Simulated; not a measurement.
# TiS2 (P-1): single point with B3LYP

Aim: the single point of TiS2 with B3LYP.

All numbers are computed with an electronic-structure code; they aren't measurements. Logs are shortened: lines on timing, memory, paths and dates and some standing lists are left out, and cuts for length are marked.

**1. The cell of the first run**

The typed cell holds 3 atoms: a = 3.454 Å, b = 3.446 Å, c = 5.588 Å, α = 89.89°, β = 89.87°, γ = 120.32°.

**2. Single point, B3LYP (cell strained at random at fixed volume)**

input.yaml reads:

```yaml
crystal:
  lattice:
    - [3.45444061, 0.0, 0.0]
    - [-1.7395566411, 2.974725276, 0.0]
    - [0.0128532577, 0.0195606841, 5.5875025477]
  atoms:
    - { symbol: Ti, position: [0.0, 0.0, 0.0] }
    - { symbol: S, position: [0.6666666667, 0.3333333333, 0.75] }
    - { symbol: S, position: [0.3333333333, 0.6666666667, 0.25] }
hamiltonian:
  xc: b3lyp
  pseudopotentials: { kind: paw }
kpoints:
  mp_grid: { grid: [9, 9, 5] }
scf:
  occupations: { method: gaussian, width: 0.01 }
output:
  forces: true
  stress: true
  eigenvalues: true
```

Potentials or basis: built-in PAW.

On the command line:

```bash
dft run input.yaml --threads 2 --pin off --max-ram 5632MiB --backend cpu --events-out ev --progress --plain --runs-dir out
```

Standard output:

```text
Warning: output.stress: scf.convergence.dr2_threshold = 1e-7 eV (the SCF's general default) is looser than the 3e-10 eV advised for a printed stress (1e-10 eV for each atom of the cell: 3). What an SCF threshold leaves in a stress goes as its square root, and in the free energy as the threshold itself, and one threshold admits the most on a small cell: of the crystals measured, under no hybrid functional and no lock of the moments, on runs that ended without the residual-converged pass, on stresses that held no estimate of that error, the worst erred by over 100 MPa in a component at 1e-7 eV an atom and by under 5 at 1e-10. Set scf.convergence.dr2_threshold to 3e-10 eV or tighter. The threshold is an SCF's pass mark: one that does not reach it within its budget of iterations ends unconverged, or closes short of it on a stop that the run arms, and scf.convergence.dr2_threshold's page says what that costs each kind of run
Warning: output.stress: scf.exx.energy_threshold = 1e-6 eV is looser than the 3e-8 eV advised for a stress under a hybrid functional (1e-8 eV for each atom of the cell: 3). Every SCF of the exchange loop can meet its threshold on dr2 while the loop round them stops early: no threshold on dr2 bounds what that leaves in the stress. Set scf.exx.energy_threshold to 3e-8 eV or tighter. The threshold is the loop's pass mark: a loop that does not reach it within its budget of cycles ends unconverged, and scf.exx.energy_threshold's page has the law
Warning: RAYON_NUM_THREADS=2 ignored (pool sized by the plan → 2); use --threads N
Engine: dft, x86_64-unknown-linux-gnu
Pseudopotentials: kind: paw
Pseudopotential: Ti, paw, valence charge 12, recommended cutoff 420 eV (normal), Ti.paw
Pseudopotential: S, paw, valence charge 6, recommended cutoff 420 eV (normal), S.paw
Functional definition: B3LYP
  parameter a0 = 0.2
  parameter ax = 0.72
  parameter ac = 0.81
  exchange = (1 - a0 - ax)*slater_x + ax*b88_x + a0*exact_x
  correlation = (1 - ac)*vwn_rpa_c + ac*lyp_c
Crystal: 3 atoms, lattice volume = 57.417 Å³
Basis set: ecut = 420 eV, 1101 PW (Γ), exchange–correlation on 48×48×80 points (8 copies of the dense FFT grid, shifted against one another)
Bands: 16, of which v1, the nominal top of the filled ones, is band 12 counted from 1 (11 counted from 0)
Symmetry: 2 space group operations
Space group: P-1 (ITA 2), of the structure as read, at distance tolerance 3.9e-5 Å
k-points: 203 of 405
Non-local potential: Ti, projectors of the file, l = 0: 3, l = 1: 2, l = 2: 3, l = 3: 1
Non-local potential: S, projectors of the file, l = 0: 2, l = 1: 2, l = 2: 2
PAW form: soft (Blöchl's): semilocal exchange-correlation on the pseudo side does not see the compensation charge
PAW frozen core: Ti, regenerated for the run's functional, and the local potential with it (the file was generated under x = pbe(κ = 0.804, μ = 0.2195149727645171), c = pbe(β = 0.06672455060314922))
PAW frozen core: S, regenerated for the run's functional, and the local potential with it (the file was generated under x = pbe(κ = 0.804, μ = 0.2195149727645171), c = pbe(β = 0.06672455060314922))
PAW one-centre angular grid: Ti, 590 points (default); XC on 64 Gauss nodes
PAW one-centre angular grid: S, 110 points (default); XC on 64 Gauss nodes
Initial density: superposition of atomic densities (neutral atoms: chi_scale 0, normalization atom), corrected by the library's trained network
Initial wavefunctions: pseudopotential atomic-orbital guess
Functional: x = 0.1 slater + 0.9 b88, c = 0.19 vwn_rpa + 0.81 lyp, warm-up for x = 0.08 slater + 0.72 b88 + 0.2 exact, c = 0.19 vwn_rpa + 0.81 lyp
SCF iter   1: F=—  HF=-4320.712026 eV  |F-HF|=—  |Δ(HF+E_count)|=         —  Δρ=9.01e-3  dr2=7.04e-2  ethr=1.77e-3  ⟨swp⟩=5.7  Hψ=13449  notcnv=0
preconditioner: auto → none  [insulator: Δε(μ)=0.028 eV  Ē_g=6.898 eV  σ=0.010 eV  W_gap=0.94  n_scr=10 (ndim 8)  ℏωp=19.6 eV  f_vac=0.008  D(μ)=0.15/eV (n_scr^D=0)]
iter 2 solved again at ethr=2.68e-5 eV; its pass at ethr=2.93e-4 eV (dr2=6.44e-3 eV) is discarded
SCF iter   2: F=—  HF=-4320.694730 eV  |F-HF|=—  |Δ(HF+E_count)|=   1.73e-2  Δρ=2.64e-3  dr2=4.91e-3  ethr=2.68e-5  ⟨swp⟩=3.8  Hψ=15111  notcnv=0  defer=47
[... 56 lines left out ...]
SCF iter   1: F=—  HF=-4322.869570 eV  |F-HF|=—  |Δ(HF+E_count)|=         —  Δρ=1.28e-6  dr2=3.97e-10  ethr=2.89e-10  ⟨swp⟩=6.5  Hψ=9999  notcnv=0
preconditioner: auto → none  [insulator: Δε(μ)=1.025 eV  Ē_g=8.671 eV  σ=0.010 eV  W_gap=1.00  n_scr=10 (ndim 8)  ℏωp=19.6 eV  f_vac=0.009  D(μ)=0.00/eV (n_scr^D=0)]
SCF iter   2: F=-4322.869570 eV  HF=-4322.869570 eV  |F-HF|=2.31e-10  |Δ(HF+E_count)|=  8.64e-10  Δρ=8.72e-7  dr2=3.22e-10  ethr=1.36e-12  ⟨swp⟩=4.7  Hψ=8640  notcnv=0  defer=19
SCF 5 converged in 2 iterations: F = -4322.869570 eV  dr2 = 3.22e-10
  Residual-converged pass: ⟨swp⟩=3.0  Hψ=7160  notcnv=0  max |occ|·‖R‖ = 2.7e-7 eV (tolerance 2.7e-7 eV)  dr2=3.24e-10  dr2_onsite=5.38e-11  max |Δocc| = 0.0e0
hybrid outer 4: dexx = +1.229e-9 eV, tail = 7.58e-10 eV, Δε = 4.50e-5 eV (about 1.35e-5 eV left of the loop's levels), ΔF = 1.25e-5 eV/Å (tail 2.70e-4)
hybrid SCF converged: 4 outer / 27 inner (+8 warm-up), last move |dexx| = 1.23e-9 eV, tail = 7.58e-10 eV
Stability not checked: this state was not tested for a lower state beside it, because the functional holds exact exchange (a hybrid, or Hartree-Fock), whose exchange loop this test does not read (fock_operator; see scf.lower_state_search)
Free energy (F): -4322.869570 eV
Frozen-core exchange: fock
Harris-Foulkes:  -4322.869570 eV  (|F-HF|=2.31e-10)
Internal energy: -4322.869570 eV  (E = F + TS)
E sigma→0 (E₀):  -4322.869570 eV
Fermi energy:    8.039824 eV
--- Per-component energies (eV) ---
  E_band       = -257.237225
  E_kinetic    = 486.851193
  E_local      = -1541.966685  (includes V_loc(G=0)·N_el)
  E_nonlocal   = 62.343749
  E_hartree    = 624.694420
  E_xc         = -239.748882
  E_vxc        = -241.995571  (∫ρ·V_xc dr)
  E_exx        = -57.662275  (= α·E_x^exact, valence–valence)
  E_paw        = -2257.217767  (= ΣΔE_a)
  E_vpaw       = -156.534942  (= ΣTr[D̂ρ^β])
  E_aug_tail   = 0.000119  (compensation charges beyond the density's cutoff)
  E_ewald      = -1399.980140
  E_core_change = -0.183302  (= ΣΔE_core)
  E_smearing   = -0.000000  (= −TS)
  E_closure    = 0.000000  (closes the sum)
  Σ components = -4322.869570   (vs F -4322.869570, Δ=0.00e0)
--- Forces (eV/Å), atoms counted from 1 ---
  atom   1  Ti     0.00000000     0.00000000     0.00000000
  atom   2  S      0.02850894     0.02259593     0.20188623
  atom   3  S     -0.02850894    -0.02259593    -0.20188623
  max |Σ_I F_I| component: 0.00e0 eV/Å
--- Stress (GPa, compression-positive) ---
        1.811238       0.311549      -0.261419
        0.311549       2.435000      -0.198503
       -0.261419      -0.198503       3.648662
  P = ⅓ Tr σ = 2.6316 GPa (26.316 kbar)
--- Band table (eV; the first three rows and the last of 203) ---
  k-point 0: bands = ["-54.2266", "-29.2127", "-29.1648", "-29.1625", "-7.6062", "-5.6961", "1.5979", "4.0423", "4.0848", "7.4040", "7.4505", "7.5272", "8.9076", "8.9454", "9.6275", "11.9493"]
  k-point 1: bands = ["-54.2266", "-29.2127", "-29.1648", "-29.1625", "-7.4963", "-5.8980", "2.0293", "4.0610", "4.1027", "6.6435", "7.3253", "7.3747", "8.9039", "8.9421", "9.9495", "12.0756"]
  k-point 2: bands = ["-54.2266", "-29.2127", "-29.1648", "-29.1625", "-7.2418", "-6.2909", "3.0550", "4.0924", "4.1327", "5.1827", "7.2032", "7.2556", "8.8955", "8.9344", "10.1939", "12.2812"]
  k-point 202: bands = ["-54.2159", "-29.2759", "-29.2005", "-29.1912", "-6.1378", "-5.5859", "2.1682", "2.8266", "4.0221", "4.1891", "5.1961", "5.8852", "9.0616", "10.1558", "10.5918", "11.4759"]
```

Wall time 2.2 min (2 threads of AMD EPYC 9R45 (Zen 5), shared host); peak memory 5.2 GiB.

What came out:

```yaml
Free_energy: -4322.8696 eV
Pressure: 2.6 GPa
Largest_force: 0.205 eV/Å
Band_gap_on_the_k_mesh: 1.03 eV, indirect (least direct gap 1.38 eV)
```

Forces on the atoms (eV/Å):
```
Ti   0.000  0.000  0.000
S    0.029  0.023  0.202
S   -0.029 -0.023 -0.202
```

Stress tensor (GPa, compression positive):
```
 1.81  0.31 -0.26
 0.31  2.44 -0.20
-0.26 -0.20  3.65
```

Caveat: odd divisions of the mesh miss points on the zone boundary, where band edges often lie, so the gap on the mesh can be too wide; the PAW data sets come from PBE, with cores solved anew for the run's functional, which leaves a small shift of forces and pressure; the thresholds are loose for stress. A k mesh can miss the band edges.
